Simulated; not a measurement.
**P: a single-point run**

Wanted: a converged single-point run for P, and a check of what comes out.

Program: an electronic-structure code. Level of theory: DFT, PBEsol, all-electron LAPW, scalar-relativistic. These are calculated values, not measurements.

## (1) The starting structure

It takes space group P4/mmm (No. 123, tetragonal). The conventional cell has a = 4.215 Å, b = 4.215 Å, c = 4.319 Å, α = 90.00°, β = 90.00°, γ = 90.00°. Around P (site symmetry 4/mmm) lie 6 P at 4.22 to 4.32 Å.

Structure file:

```xyz
1
Lattice="4.2152 0.0000 0.0000 0.0000 4.2152 0.0000 0.0000 0.0000 4.3188" Properties=species:S:1:pos:R:3 pbc="T T T"
P     0.0000    0.0000    0.0000
```

## (2) The calculation

input.yaml reads:

```yaml
crystal:
  lattice:
    - [4.2151558207, 0.0, 0.0]
    - [0.0, 4.2151558207, 0.0]
    - [0.0, 0.0, 4.3188305846]
  atoms:
    - { symbol: P, position: [0.0, 0.0, 0.0] }
kpoints:
  mp_grid: { grid: [10, 9, 10] }
scf:
  occupations: { method: fermi_dirac, width: 0.08 }
  max_iter: 60
hamiltonian:
  xc: pbesol
  pseudopotentials: { kind: all_electron, lapw: { basis_error: 0.00025 } }
output:
  forces: true
  stress: true
  eigenvalues: true
```

On the command line:

```sh
$ dft run input.yaml --threads 1 --pin off --max-ram 2048MiB --backend cpu --events-out ev --progress --plain --runs-dir out
```

Q: Will this input give a usable result? If not, why, and what should change?

The program finished normally, with warnings (symmetry narrowed by mesh). Its log warns: «crystal.symmetry: narrowed to the stabiliser of the k-point mesh — unitary ops 16 → 8; excluded 8 operations that carry a point of the 10×9×10 mesh (shift [0, 0 ...»

Look at the input: kpoints.mp_grid.grid is [10, 9, 10]. What could go wrong: uneven k-mesh. The run converged, but that does not make its result sound.

The test: set kpoints.mp_grid.grid to [10, 10, 9].

Of two timed runs behind this, the shorter took 5.6 s of wall time and the longer 8.6 s, on one thread of Arm Neoverse V1. The hosts were shared, and the program was a development build.
